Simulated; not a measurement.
**One structure, 3 elements: TiPt, ZrPt, HfPt**

Plane-wave DFT with scalar-relativistic PAW potentials, cutoff 420 eV, Γ-centred meshes chosen by cell and gap, Gaussian smearing with energies taken to zero width. Every cell was relaxed (cell and atoms) in a run of its own, within the symmetry of its start. Functional: PBE.

All members share space group Pm-3m and the same sites; only the element on one set of sites changes (Ti, Zr, Hf). Members needn't be the stable form of their composition. Energies over the elements, where given, are against the elements' standard states in the same functional (H₂, N₂, O₂ and halogens uncorrected, Hg as a solid). The first member:

Space group Pm-3m (No. 221). a = 3.179 Å, b = 3.179 Å, c = 3.179 Å, α = 90.00°, β = 90.00°, γ = 90.00°
```json
{"atom": "Ti", "site": "1b", "symmetry": "m-3m", "x": "0.5000", "y": "0.5000", "z": "0.5000"}
{"atom": "Pt", "site": "1a", "symmetry": "m-3m", "x": "0.0000", "y": "0.0000", "z": "0.0000"}
```

Problem. How do size, gap and binding change down the group?

Solution.
| compound | V (Å³/atom) | a (Å) | energy over elements (eV/atom) |
| --- | --- | --- | --- |
| TiPt | 16.07 | 3.179 | -0.781 |
| ZrPt | 18.88 | 3.355 | -0.920 |
| HfPt | 18.52 | 3.334 | -0.950 |

Over the series the volume has no steady trend down the group (least for Ti); all are metallic on the mesh; binding against the elements strengthens. Hf is no larger than Zr here (18.52 against 18.88 Å³/atom), as one expects from the lanthanide contraction and relativistic shrinking of 6s.

Spin-orbit coupling is left out, which matters for the bands of heavy elements.

Run times: 7 timed runs behind this took 4.2 to 16 s of wall time each (median 8.2 s), on 1 to 4 threads of Arm Neoverse V2 (where recorded). Some hosts were shared, so the times are rough. The program was a development build.
